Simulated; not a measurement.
LaP: the change of pressure with volume scale

Periodic Kohn-Sham DFT of a crystal at fixed atoms, scaled to volume_scale times the given cell; pressure positive in compression, energy less spherical unpolarised free atoms, largest_vzz the field gradient of largest size among the nuclei. The results are calculated, by an electronic-structure code.

The cell before it is scaled or strained (space group Fm-3m, No. 225):
```
cell vectors (Å)
   0.0000     3.0125     3.0125
   3.0125     0.0000     3.0125
   3.0125     3.0125     0.0000
atoms (fractions of the cell vectors)
La  0.00000  0.00000  0.00000
P   0.50000  0.50000  0.50000
```

Settings of every row: method frozen-core PAW; functional PBE; relativity scalar; k mesh 10x10x10; filling fermi-dirac; smearing width 0.05 eV; wave cutoff 420 eV; paw set soft_2.

Atom start moment: 0 on all atoms.

Limits: no spin-orbit coupling on heavy atoms.

| row | volume scale | V (Å³/atom) | pressure (GPa) |
| --- | --- | --- | --- |
| 1 | 0.9405 | 25.712 | 6.27 |
| 2 | 0.98 | 26.792 | 2.618 |
| 3 | 1 | 27.339 | ? |
| 4 | 1.02 | 27.886 | -0.426 |
| 5 | 1.06 | 28.979 | -2.933 |

Question: what pressure should row 3 give?

Worked fit of pressure. Take u = (V_r/V)^(2/3) − 1 with V_r = 27.339 Å³ an atom, which is twice the finite (Eulerian) strain; such expansions in the strain, on which the Birch-Murnaghan equation of state is built, carry the rest volume and the bulk modulus. The shown rows have u = 0.04175, 0.01357, -0.01312, -0.03809. Least squares give pressure = 1.0213 + 114.23 × u + 274.46 × u² GPa; a straight line predicts inner rows, each left out in turn, worse (root mean square 0.28 against 0.009 GPa). The rows lie off it by 0.001, -0.004, 0.004, -0.001. The pressure vanishes at u = -0.0091, or V = 27.72 Å³ an atom, and there the bulk modulus at fixed shape and fractions is B = −V dP/dV = (2/3)(1 + u) dP/du = 72.1 GPa. The withheld row has u = 0, so the fit gives 1.0213 + 114.23 × (0) + 274.46 × (0)² = 1.021 GPa.

The calculation gave 1.022 GPa. The fit lies 0.001 GPa (0.011 % of the column's range) below it, one unit of the last digit.

Timing: 5 timed runs behind this (inputs of 2 atoms) needed 3.8 to 11 s of wall time each (median 3.9 s), on one thread (processor not recorded). The program was a development build.
